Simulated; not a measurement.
**Symmetry broken, then relaxed in GaN**

Method: DFT r2SCAN, scalar-relativistic, plane waves, PAW. Cutoff 500 eV, Γ-centred 6×6×6 k-points, Gaussian smearing of 0.05 eV. No spin polarisation. Energies are free energies at this smearing, counted from the undisturbed cell; pressure is positive in compression.

Reference structure (relaxed at this level; this zinc-blende form isn't the usual structure):

```
CELL_PARAMETERS angstrom
4.49787 0.00000 0.00000
0.00000 -4.49787 0.00000
0.00000 0.00000 -4.49787
ATOMIC_POSITIONS crystal
Ga 0.00000 0.00000 0.00000
Ga 0.50000 0.50000 0.00000
Ga 0.50000 0.00000 0.50000
Ga 0.00000 0.50000 0.50000
N 0.75000 0.75000 0.75000
N 0.25000 0.25000 0.75000
N 0.25000 0.75000 0.25000
N 0.75000 0.25000 0.25000
```

The atoms are displaced (Å, in the unstrained cell):

| atom | ux | uy | uz |
| --- | --- | --- | --- |
| Ga1 | -0.044 | 0.163 | 0.001 |
| Ga2 | 0.250 | -0.188 | 0.219 |
| Ga3 | -0.347 | 0.552 | 0.283 |
| Ga4 | -0.073 | -0.205 | 0.200 |
| N5 | -0.112 | -0.117 | -0.166 |
| N6 | 0.279 | 0.018 | -0.182 |
| N7 | 0.175 | -0.139 | 0.241 |
| N8 | -0.129 | -0.083 | -0.596 |

Cell and atoms are then relaxed.

Problem. Does the relaxation return to the undisturbed structure?

Solution. Yes (up to a choice of domain or origin): same space group and volume, and an energy 0.0 meV/atom from it. The disturbance itself cost 2290.0 meV/atom. The final space group reads F-43m (tolerance 0.05 Å) and the volume changes by 0.03 %.

Final structure:

```xyz
8
Lattice="4.4984 0.0000 0.0000 0.0000 -4.4984 0.0000 0.0000 0.0000 -4.4983" Properties=species:S:1:pos:R:3 pbc="T T T"
Ga    0.0000    0.0000    0.0000
Ga    2.2492   -2.2492   -4.4983
Ga    2.2492   -4.4984   -2.2492
Ga    0.0000   -2.2492   -2.2492
N     3.3738   -3.3738   -3.3738
N     1.1246   -1.1246   -3.3738
N     1.1246   -3.3738   -1.1246
N     3.3738   -1.1246   -1.1246
```

The relaxation, step by step (energy from the first step; small jumps at an unchanged geometry come where the plane waves are selected anew for the new cell):

```
step  ΔE (meV/atom) largest force component (eV/Å) pressure (GPa)
   1            0.0                          37.985           54.01
   2        -1372.1                          12.409           16.89
   3        -2002.0                           5.338            3.48
   4        -2245.9                           1.964            0.87
   5        -2290.0                           0.018           -0.03
   6        -2290.0                           0.004            0.08
   7        -2290.0                           0.000            0.00
   8        -2290.0                           0.000           -0.06
```

Frames along the relaxation (Å, eV/Å):

```xyz
8
Lattice="4.498 0.000 0.000 0.000 -4.498 0.000 0.000 0.000 -4.498" Properties=species:S:1:pos:R:3:forces:R:3 pbc="T T T" step=1
Ga   -0.044    0.163    0.001    1.488   -6.647    0.501
Ga    2.499   -2.437    0.219   -9.014   15.225   -8.489
Ga    1.902    0.552   -1.965   22.405  -19.429  -37.985
Ga   -0.073   -2.454   -2.049    1.566    2.033   -2.710
N     3.261   -3.491   -3.540    7.936   -9.383   11.278
N     1.404   -1.107   -3.556   -3.482    0.852    1.327
N     1.299   -3.512   -0.884  -20.323   15.570   31.972
N     3.245   -1.207   -1.721   -0.576    1.779    4.106
8
Lattice="4.554 -0.013 -0.012 0.013 -4.461 0.013 0.012 0.013 -4.541" Properties=species:S:1:pos:R:3:forces:R:3 pbc="T T T" step=2
Ga   -0.038    0.058    0.026    0.726   -4.469   -0.515
Ga    2.483   -2.332    0.196   -4.045    6.968   -4.898
Ga    2.008    0.422   -2.118    8.991   -9.845  -12.409
Ga    0.003   -2.341   -2.135    1.329    1.348   -2.054
N     3.376   -3.442   -3.537    3.394   -2.783    5.825
N     1.319   -1.093   -3.548   -2.532    0.543    1.847
N     1.263   -3.471   -0.910   -7.431    6.858    8.044
N     3.325   -1.183   -1.596   -0.431    1.380    4.160
8
Lattice="4.563 -0.036 -0.025 0.036 -4.447 0.002 0.025 0.002 -4.520" Properties=species:S:1:pos:R:3:forces:R:3 pbc="T T T" step=3
Ga   -0.034   -0.028    0.026   -0.028   -1.780   -1.036
Ga    2.436   -2.264    0.133   -1.861    2.681   -3.084
Ga    2.122    0.244   -2.166    4.298   -5.338   -4.485
Ga    0.065   -2.252   -2.218    0.482    0.436   -0.994
N     3.453   -3.425   -3.506    1.392   -0.531    3.025
N     1.245   -1.103   -3.476   -1.092   -0.118    1.528
N     1.213   -3.428   -1.013   -3.168    3.796    2.073
N     3.372   -1.187   -1.412   -0.022    0.854    2.972
8
Lattice="4.512 -0.018 0.012 0.018 -4.498 -0.016 -0.012 -0.016 -4.488" Properties=species:S:1:pos:R:3:forces:R:3 pbc="T T T" step=4
Ga   -0.018   -0.016    0.008    0.001   -0.536   -0.406
Ga    2.327   -2.278    0.057   -0.808    0.955   -1.229
Ga    2.165    0.066   -2.161    1.679   -1.964   -1.799
Ga    0.017   -2.264   -2.257    0.014    0.138   -0.284
N     3.383   -3.418   -3.409    0.484   -0.240    1.253
N     1.152   -1.134   -3.400   -0.262   -0.011    0.573
N     1.152   -3.398   -1.115   -1.090    1.382    0.909
N     3.376   -1.155   -1.198   -0.017    0.276    0.984
8
Lattice="4.500 0.000 0.000 0.000 -4.499 0.000 0.000 0.000 -4.497" Properties=species:S:1:pos:R:3:forces:R:3 pbc="T T T" step=5
Ga    0.000    0.000    0.000   -0.016   -0.001   -0.001
Ga    2.250   -2.249    0.000   -0.002   -0.010    0.003
Ga    2.251    0.001   -2.248   -0.015   -0.009   -0.005
Ga    0.001   -2.250   -2.249   -0.004   -0.002    0.002
N     3.375   -3.375   -3.373    0.010    0.014   -0.011
N     1.125   -1.125   -3.373    0.003   -0.003    0.007
N     1.125   -3.375   -1.124    0.005    0.010   -0.009
N     3.374   -1.125   -1.125    0.018    0.001    0.014
8
Lattice="4.498 0.000 0.000 0.000 -4.498 0.000 0.000 0.000 -4.497" Properties=species:S:1:pos:R:3:forces:R:3 pbc="T T T" step=6
Ga    0.000    0.000    0.000   -0.004    0.000    0.000
Ga    2.249   -2.249    0.000    0.000   -0.002    0.001
Ga    2.249    0.000   -2.248   -0.003   -0.002   -0.001
Ga    0.000   -2.249   -2.249   -0.001    0.000    0.000
N     3.374   -3.374   -3.373    0.002    0.004   -0.003
N     1.125   -1.124   -3.373    0.000   -0.001    0.002
N     1.125   -3.374   -1.124    0.001    0.002   -0.002
N     3.374   -1.125   -1.125    0.004    0.000    0.003
8
Lattice="4.498 0.000 0.000 0.000 -4.498 0.000 0.000 0.000 -4.498" Properties=species:S:1:pos:R:3:forces:R:3 pbc="T T T" step=7
Ga    0.000    0.000    0.000    0.000    0.000    0.000
Ga    2.249   -2.249    0.000    0.000    0.000    0.000
Ga    2.249    0.000   -2.249    0.000    0.000    0.000
Ga    0.000   -2.249   -2.249    0.000    0.000    0.000
N     3.374   -3.374   -3.374    0.000    0.000    0.000
N     1.125   -1.125   -3.374    0.000    0.000    0.000
N     1.125   -3.374   -1.125    0.000    0.000    0.000
N     3.374   -1.125   -1.125    0.000    0.000    0.000
8
Lattice="4.498 0.000 0.000 0.000 -4.498 0.000 0.000 0.000 -4.498" Properties=species:S:1:pos:R:3:forces:R:3 pbc="T T T" step=8
Ga    0.000    0.000    0.000    0.000    0.000    0.000
Ga    2.249   -2.249    0.000    0.000    0.000    0.000
Ga    2.249    0.000   -2.249    0.000    0.000    0.000
Ga    0.000   -2.249   -2.249    0.000    0.000    0.000
N     3.374   -3.374   -3.374    0.000    0.000    0.000
N     1.125   -1.125   -3.374    0.000    0.000    0.000
N     1.125   -3.374   -1.125    0.000    0.000    0.000
N     3.374   -1.125   -1.125    0.000    0.000    0.000
```

Cost: 3 runs of about 15 core-minutes in all, on Intel Xeon Platinum 8488C (Sapphire Rapids) (shared hosts).